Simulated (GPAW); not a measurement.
# IrOs (P-6m2) in GPAW: convergence with bands over the usual count

Aim: find how far bands over the usual count must go before the results for IrOs settle, at r2SCAN. This setting moves, with any that are tied to it; all else stays.

Everything below comes from runs of GPAW 26.7.0. Logs are shortened: lines on timing, memory, paths and dates and some standing lists are left out, and cuts for length are marked. The log counts tension as positive stress, the text compression.

## Step 1: The structure

Symmetry: P-6m2, No. 187, hexagonal system. The conventional cell has a = 2.744 Å, b = 2.744 Å, c = 4.361 Å, α = 90.00°, β = 90.00°, γ = 120.00°. Around Ir (site symmetry -6m2) lie 6 Os at 2.70 Å and 6 Ir at 2.74 Å. Os (site symmetry -6m2) is surrounded by 6 Ir at 2.70 Å and 6 Os at 2.74 Å.

The cell comes from a database or a generator and needn't be the stable form of this composition.

## Step 2: With bands over the usual count 0.72

run.py

```python
from ase.dft.bandgap import bandgap
from ase.io import read, write
from ase.units import GPa
from gpaw import GPAW, PW

atoms = read('IrOs.xyz')

calc = GPAW(mode=PW(600),
            xc='MGGA_X_R2SCAN+MGGA_C_R2SCAN',
            kpts={'size': (8, 8, 5), 'gamma': True},
            occupations={'name': 'fermi-dirac', 'width': 0.05},
            nbands=20,
            convergence={'density': 1e-05, 'energy': 1e-05},
            maxiter=100,
            txt='gpaw.txt')
atoms.calc = calc
energy = atoms.get_potential_energy()
forces = atoms.get_forces()
stress = atoms.get_stress()
calc.write('gs.gpw')
write('result.traj', atoms)
print(f'Energy: {energy:.6f} eV')
print('Forces (eV/A):')
print(forces.round(4))
print('Stress (GPa):', (stress / GPa).round(3))
print('Fermi level:', round(calc.get_fermi_level(), 4), 'eV')
print(f'Gap: {bandgap(calc)[0]:.4f} eV, direct: {bandgap(calc, direct=True)[0]:.4f} eV')
```

IrOs.xyz

```xyz
2
Lattice="2.7436214815 0.0000000000 0.0000000000 -1.3718107407 2.3760459013 0.0000000000 0.0000000000 0.0000000000 4.3608830100" Properties=species:S:1:pos:R:3 pbc="T T T"
Ir    -0.0000000001      1.5840306009      2.1804415050
Os     0.0000000000      0.0000000000      0.0000000000
```

Potentials or basis: GPAW PAW data sets (gpaw-data 1.2.1), pw.

The run is started by

```sh
$ OMP_NUM_THREADS=1 python run.py
```

Run time: 26 s. Hardware: 1 thread of Arm Neoverse V2, shared host; peak memory 0.36 GiB.

Results:

```yaml
Free_energy: -50.1376 eV
Pressure: -3.0 GPa
Band_gap_on_the_k_mesh: none (metal or under the smearing width)
```

## Step 3: With bands over the usual count 0.8

Changes to run.py since step 2:

```diff
@@ -11,3 +11,3 @@
             occupations={'name': 'fermi-dirac', 'width': 0.05},
-            nbands=20,
+            nbands=22,
             convergence={'density': 1e-05, 'energy': 1e-05},
```

IrOs.xyz is that of step 2.

Potentials or basis: GPAW PAW data sets (gpaw-data 1.2.1), pw.

The run is started by

```sh
$ OMP_NUM_THREADS=1 python run.py
```

Wall time 27 s (1 thread of Arm Neoverse V2, shared host); peak memory 0.36 GiB.

Results (log left out):

```
Free energy            : -50.1376 eV
Pressure               : -3.0 GPa
Band gap on the k mesh : none (metal or under the smearing width)
```

## Step 4: With bands over the usual count 0.9

Changes to run.py since step 3:

```diff
@@ -11,3 +11,3 @@
             occupations={'name': 'fermi-dirac', 'width': 0.05},
-            nbands=22,
+            nbands=25,
             convergence={'density': 1e-05, 'energy': 1e-05},
```

IrOs.xyz is that of step 3.

The run is started by

```sh
$ OMP_NUM_THREADS=1 python run.py
```

Run time: 32 s. Hardware: 1 thread of Arm Neoverse V2, shared host; peak memory 0.36 GiB.

It converged, with:

```yaml
Free_energy: -50.1376 eV
Pressure: -3.0 GPa
Band_gap_on_the_k_mesh: none (metal or under the smearing width)
```

## Step 5: With bands over the usual count 1

Changes to run.py since step 4:

```diff
@@ -11,3 +11,3 @@
             occupations={'name': 'fermi-dirac', 'width': 0.05},
-            nbands=25,
+            nbands=28,
             convergence={'density': 1e-05, 'energy': 1e-05},
```

IrOs.xyz is that of step 4.

The run is started by

```sh
$ OMP_NUM_THREADS=1 python run.py
```

Wall time 35 s (1 thread of Arm Neoverse V2, shared host); peak memory 0.37 GiB.

It converged, with:

```
Free energy            : -50.1376 eV
Pressure               : -3.0 GPa
Band gap on the k mesh : none (metal or under the smearing width)
```

## Step 6: With bands over the usual count 1.3

Changes to run.py since step 5:

```diff
@@ -11,3 +11,3 @@
             occupations={'name': 'fermi-dirac', 'width': 0.05},
-            nbands=28,
+            nbands=36,
             convergence={'density': 1e-05, 'energy': 1e-05},
```

IrOs.xyz is that of step 5.

Potentials or basis: GPAW PAW data sets (gpaw-data 1.2.1), pw.

The run is started by

```sh
$ OMP_NUM_THREADS=1 python run.py
```

It took 41 s on 1 thread of Arm Neoverse V2, shared host; peak memory 0.37 GiB.

It converged, with:

* Free energy: -50.1376 eV
* Pressure: -3.0 GPa
* Band gap on the k mesh: none (metal or under the smearing width)

## Step 7: With bands over the usual count 1.7

Changes to run.py since step 6:

```diff
@@ -11,3 +11,3 @@
             occupations={'name': 'fermi-dirac', 'width': 0.05},
-            nbands=36,
+            nbands=47,
             convergence={'density': 1e-05, 'energy': 1e-05},
```

IrOs.xyz is that of step 6.

The run is started by

```sh
$ OMP_NUM_THREADS=1 python run.py
```

It took 52 s on 1 thread of Arm Neoverse V2, shared host; peak memory 0.37 GiB.

Results (log left out):

| Item | Value |
| --- | --- |
| Free energy | -50.1376 eV |
| Pressure | -3.0 GPa |
| Band gap on the k mesh | none (metal or under the smearing width) |

## Step 8: With bands over the usual count 2.5

Changes to run.py since step 7:

```diff
@@ -11,3 +11,3 @@
             occupations={'name': 'fermi-dirac', 'width': 0.05},
-            nbands=47,
+            nbands=68,
             convergence={'density': 1e-05, 'energy': 1e-05},
```

IrOs.xyz is that of step 7.

Potentials or basis: GPAW PAW data sets (gpaw-data 1.2.1), pw.

The run is started by

```sh
$ OMP_NUM_THREADS=1 python run.py
```

gpaw.txt:

```text
__  _  _
 | _ |_)|_||  |
 |__||  | ||/\| - 26.7.0

Input parameters:
  mode=PW(ecut=600.0),
  convergence={'density': 1e-05, 'energy': 1e-05},
  kpts=MonkhorstPack(size=(8, 8, 5), gamma=True),
  maxiter=100,
  nbands=68,
  occupations=Occupations(name='fermi-dirac', width=0.05),
  xc=XC(name='MGGA_X_R2SCAN+MGGA_C_R2SCAN')

Diagonalizing LCAO Hamiltonian
Converting LCAO to pw mode

        Ir

       Os

Atoms  # Å, Bohr magnetons
|   | symbol |         x |        y |        z |    initial magnetic moments |
|---|--------|-----------|----------|----------|-----------------------------|
| 0 |     Ir | -0.000000 | 1.584031 | 2.180442 | ( 0.0000,  0.0000,  0.0000) |
| 1 |     Os |  0.000000 | 0.000000 | 0.000000 | ( 0.0000,  0.0000,  0.0000) |

Unit cell  # Å
| periodic |         x |        y |        z |  lengths |     angles |
|----------|-----------|----------|----------|----------|------------|
|      yes |  2.743621 | 0.000000 | 0.000000 | 2.743621 |  90.000000 |
|      yes | -1.371811 | 2.376046 | 0.000000 | 2.743621 |  90.000000 |
|      yes |  0.000000 | 0.000000 | 4.360883 | 4.360883 | 120.000000 |

Number of symmetries: 12
Symmetry operations  # r_c * U_cc + t_c -> r_c
|    | kind |            matrix            |
|----|------|------------------------------|
|  0 |  σ   |  1, 1, 0,  0,-1, 0,  0, 0, 1 |
|  1 |  C2  |  1, 1, 0,  0,-1, 0,  0, 0,-1 |
|  2 |  E   |  1, 0, 0,  0, 1, 0,  0, 0, 1 |
|  3 |  σ   |  1, 0, 0,  0, 1, 0,  0, 0,-1 |
|  4 |  C3  |  0, 1, 0, -1,-1, 0,  0, 0, 1 |
|  5 |  S3  |  0, 1, 0, -1,-1, 0,  0, 0,-1 |
|  6 |  σ   |  0,-1, 0, -1, 0, 0,  0, 0, 1 |
|  7 |  C2  |  0,-1, 0, -1, 0, 0,  0, 0,-1 |
|  8 |  σ   | -1, 0, 0,  1, 1, 0,  0, 0, 1 |
|  9 |  C2  | -1, 0, 0,  1, 1, 0,  0, 0,-1 |
| 10 |  C3  | -1,-1, 0,  1, 0, 0,  0, 0, 1 |
| 11 |  S3  | -1,-1, 0,  1, 0, 0,  0, 0,-1 |

BZ-sampling:
  Number of BZ points: 320
  Number of IBZ points: 30

  Monkhorst-Pack size: [8, 8, 5]
  Monkhorst-Pack shift: [0.0625, 0.0625, 0.0]

K-points  # in reciprocal-cell coordinates
|     |                                coordinates |     weight |
|-----|--------------------------------------------|------------|
|   0 | (  0.00000000,   0.00000000,   0.00000000) | 0.00312500 |
|   1 | (  0.00000000,   0.00000000,   0.20000000) | 0.00625000 |
|   2 | (  0.00000000,   0.00000000,   0.40000000) | 0.00625000 |
|   3 | (  0.12500000,   0.00000000,   0.00000000) | 0.01875000 |
|   4 | (  0.12500000,   0.00000000,   0.20000000) | 0.03750000 |
|   5 | (  0.12500000,   0.00000000,   0.40000000) | 0.03750000 |
|   6 | (  0.25000000,  -0.12500000,   0.00000000) | 0.01875000 |
|   7 | (  0.25000000,  -0.12500000,   0.20000000) | 0.03750000 |
|   8 | (  0.25000000,  -0.12500000,   0.40000000) | 0.03750000 |
|   9 | (  0.25000000,   0.00000000,   0.00000000) | 0.01875000 |
| ... |                                            |            |
|  29 | (  0.50000000,   0.50000000,   0.40000000) | 0.01875000 |

Plane wave coefficients: 972
Cutoff: 600.0 eV

Spin-components: 1 (collinear spins)
Bands:           68
Projectors:      12
Spin-degeneracy: 2
Datatype:        complex128

Parallelization:
  kpt:    1
  domain: 1
  band:   1

Density:
  Valence electrons: 29.0
  Components: 1
  Grid points: [16 16 25]
  Charge: 0.0  # |e|

Potential:
  Grid points: [16 16 25]

species:
  Ir:
    name:    Iridium
    Z:       77.0
    valence: 15
    core:    62
    charge:  0.0  # [|e|]
    compensation charges:
      type: gauss
      rc: 0.40  # [Å]
      lmax: 2
    cutoffs:
      filter: 2.40  # [Å]
      core: 2.36  # [Å]
    projectors
    | kind |    occ | energy [eV] | rcut [Å] |
    |------|--------|-------------|----------|
    |   6s |  2.000 |      -6.307 |    1.296 |
    |   5p |  6.000 |     -54.741 |    1.328 |
    |   6p |  0.000 |      -1.224 |    1.328 |
    |   5d |  7.000 |      -7.169 |    1.286 |
    |    s |        |      20.905 |    1.296 |
    |    d |        |      20.043 |    1.286 |

    Using partial waves for Ir as LCAO basis

  Os:
    name:    Osmium
    Z:       76.0
    valence: 14
    core:    62
    charge:  0.0  # [|e|]
    compensation charges:
      type: gauss
      rc: 0.39  # [Å]
      lmax: 2
    cutoffs:
      filter: 2.36  # [Å]
      core: 2.55  # [Å]
    projectors
    | kind |    occ | energy [eV] | rcut [Å] |
    |------|--------|-------------|----------|
    |   6s |  2.000 |      -6.125 |    1.349 |
    |   5p |  6.000 |     -50.878 |    1.397 |
    |   6p |  0.000 |      -1.276 |    1.397 |
    |   5d |  6.000 |      -6.274 |    1.244 |
    |    s |        |      21.086 |    1.349 |
    |    d |        |      20.938 |    1.244 |

    Using partial waves for Os as LCAO basis

Reference energy: -953408.806374  # eV

eigensolver:
  PPCG
  Converge bands: occupied
  niter=2

density mixing:
  MSR1-Mixer
  Pratt-step length: 0.05
  Maximum mixing coefficient: 0.75
  Old densities: 10
  SVD Regularization: 0.005
  Good broyden scale: 1.0
  Trust region scale: 1.0
  Backstep threshold: 4.0
  History deletion threshold: 6.0
  Fourier metric: weight=20.0, sigma=0.015

occupation numbers:
  Fermi-Dirac:
    width: 0.0500  # eV

poisson solver:
  ecut: 4800.0  # eV

xc functional:
  name: MGGA_X_R2SCAN+MGGA_C_R2SCAN with 2 nearest neighbor stencil

convergence criteria:
- Maximum integral of absolute [dens]ity change: 1e-05 electrons / valence electron
- Maximum [total energy] change in last 3 cyles: 1e-05 eV / valence electron
- Maximum integral of absolute [eigenst]ate change: 4e-08 eV^2 / valence electron
maximum number of iterations: 100

SCF iterations
|iter     | |      energy | eigst |  dens |
|---------|-|-------------|-------|-------|
|iter:   1| |  -54.392506 | +0.61 |       |
|iter:   2| |  -50.140638 | -1.44 | -1.47 |
|iter:   3| |  -50.260585 | -2.52 | -1.47 |
|iter:   4| |  -50.202635 | -3.87 | -1.66 |
|iter:   5| |  -50.117863 | -4.52 | -1.73 |
|iter:   6| |  -50.131471 | -4.01 | -2.35 |
|iter:   7| |  -50.132123 | -5.38 | -2.93 |
|iter:   8| |  -50.132049 | -6.46 | -3.30 |
|iter:   9| |  -50.132041c| -7.60c| -3.94 |
|iter:  10| |  -50.132041c| -9.03c| -4.52 |
|iter:  11| |  -50.132041c| -8.57c| -5.22c|

Converged in 11 steps
Energy contributions relative to reference atoms: (reference = -953408.806374)

Energy contributions:
  Kinetic:          20.197719
  Coulomb:         -19.837815
  Zero:             -0.388899
  External:          0.000000
  Xc:              -50.097471
  Entropy:          -0.011149
  Spinorbit:         0.000000
  ----------------------------
  Free energy:     -50.137615
  Extrapolated:    -50.132041

dipole moment: (-8.459670, -6.385433, -15.512807)  # |e|*Ang

Fermi level: 15.214
Eigenvalues  # (at kpt = [0.000, 0.000, 0.000])
| band index |      eig [eV] | occ [0-2] |
|------------|---------------|-----------|
|          0 |       -36.423 |     2.000 |
|        ... |               |           |
|          8 |        11.284 |     2.000 |
|          9 |        11.284 |     2.000 |
|         10 |        11.569 |     2.000 |
|         11 |        12.424 |     2.000 |
|         12 |        12.424 |     2.000 |
|         13 |        12.761 |     2.000 |
[... 8 lines left out ...]
|         22 |        37.353 |     0.000 |
|         23 |        37.353 |     0.000 |
|        ... |               |           |
|         67 |        97.014 |     0.000 |

No gap
No difference between direct/indirect transitions

Forces  # eV/Ang
|        x |       y |       z |
|----------|---------|---------|
| -0.00000 | 0.00000 | 0.00000 |  # Ir   0
|  0.00000 | 0.00000 | 0.00000 |  # Os   1

Stress tensor  # eV/Ang^3
|         x |         y |        z |
|-----------|-----------|----------|
|  0.014159 | -0.000000 | 0.000000 |
| -0.000000 |  0.014159 | 0.000000 |
|  0.000000 |  0.000000 | 0.028169 |

# Writing to gs.gpw (mode='')
```

Run time: 75 s. Hardware: 1 thread of Arm Neoverse V2, shared host; peak memory 0.39 GiB.

Results:

```
Free energy            : -50.1376 eV
Pressure               : -3.0 GPa
Band gap on the k mesh : none (metal or under the smearing width)
```

## Step 9: Summary

```csv
bands over the usual count,"energy less the tightest run, at zero smearing (meV/atom)",SCF cycles,CPU time (s),peak memory (GiB)
0.72,0.00,12,26,0.36
0.8,0.00,12,27,0.36
0.9,0.00,12,32,0.36
1,0.00,12,35,0.37
1.3,0.00,11,41,0.37
1.7,0.00,11,52,0.37
2.5,0.00,11,75,0.39
```

Against the tightest run, the energy stays within 1 meV/atom from 0.72 on. The tightest run that finished is the yardstick and may itself not be fully converged.

Caveats: the PAW data sets were made with another functional, which shifts forces and pressure a little.
